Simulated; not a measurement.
# NaHO: a single-point run

Aim: a sound single-point run of NaHO. The structure is shown as the input types it.

Program: an electronic-structure code. Level of theory: density functional or hybrid calculation with the settings of its input, plane waves (as first typed). These are calculated values, not measurements.

**1. The system as given**

Symmetry: Cmcm, No. 63, orthorhombic system. Conventional cell: a = 3.382 Å, b = 11.039 Å, c = 3.369 Å, α = 90.00°, β = 90.00°, γ = 90.00°. Na (site symmetry m2m) is surrounded by 5 O at 2.29 to 2.41 Å. H (site symmetry m2m) has 1 O at 0.96 Å in its first shell of neighbours. Around O (site symmetry m2m) lie 1 H at 0.96 Å.

Coordinates:

```xyz
6
Lattice="3.3758 0.0000 -0.2070 0.0000 3.3693 0.0000 -1.3485 0.0000 5.6127" Properties=species:S:1:pos:R:3 pbc="T T T"
Na    2.0135    0.0000    3.3658
Na    0.2054    1.6846    1.5071
H     1.8140    0.0000    0.1232
H     0.4049    1.6846    4.7497
O     1.8738    0.0000    1.0830
O     0.3451    1.6846    3.7900
```

**2. The run**

The input, input.yaml:

```yaml
crystal:
  lattice:
    - [3.3758366306, 0.0, -0.2069502163]
    - [0.0, 3.369266631, 0.0]
    - [-1.3485099635, 0.0, 5.6127250067]
  atoms:
    - { symbol: Na, position: [0.8484967454, 0.0, 0.6309662784] }
    - { symbol: Na, position: [0.1706052546, 0.5, 0.2748093882] }
    - { symbol: H, position: [0.5542780835, 0.0, 0.0423914616] }
    - { symbol: H, position: [0.4648239164, 0.5, 0.8633842051] }
    - { symbol: O, position: [0.6415776581, 0.0, 0.2166082857] }
    - { symbol: O, position: [0.3775243418, 0.5, 0.689167381] }
kpoints:
  mp_grid: { grid: [6, 6, 4] }
hamiltonian:
  xc: r2scan
scf:
  occupations: { method: methfessel_paxton, width: 1.5 }
  n_extra_bands: 5
output:
  forces: true
  stress: true
  eigenvalues: true
```

Command:

```
> dft run input.yaml --threads 4 --pin off --max-ram 4608MiB --backend cpu --events-out ev --progress --plain --runs-dir out
```

Q: Will this input give a usable result? If not, why, and what should change?

The run converged and reported no error. Convergence says nothing about whether the input makes sense.

The suspect setting: scf.occupations.method is methfessel_paxton; scf.occupations.width is 1.5. A smearing this wide moves electrons out of filled levels into empty ones.

To check: delete scf.occupations.width (the default then holds) and set scf.occupations.method to fixed.

Of two timed runs behind this (inputs of 6 atoms), the shorter took 4.9 s of wall time and the longer 5.1 s, on 4 threads of Arm Neoverse N1. Of these: r2SCAN single point, 4.9 s. The hosts were shared, and the program was a development build.
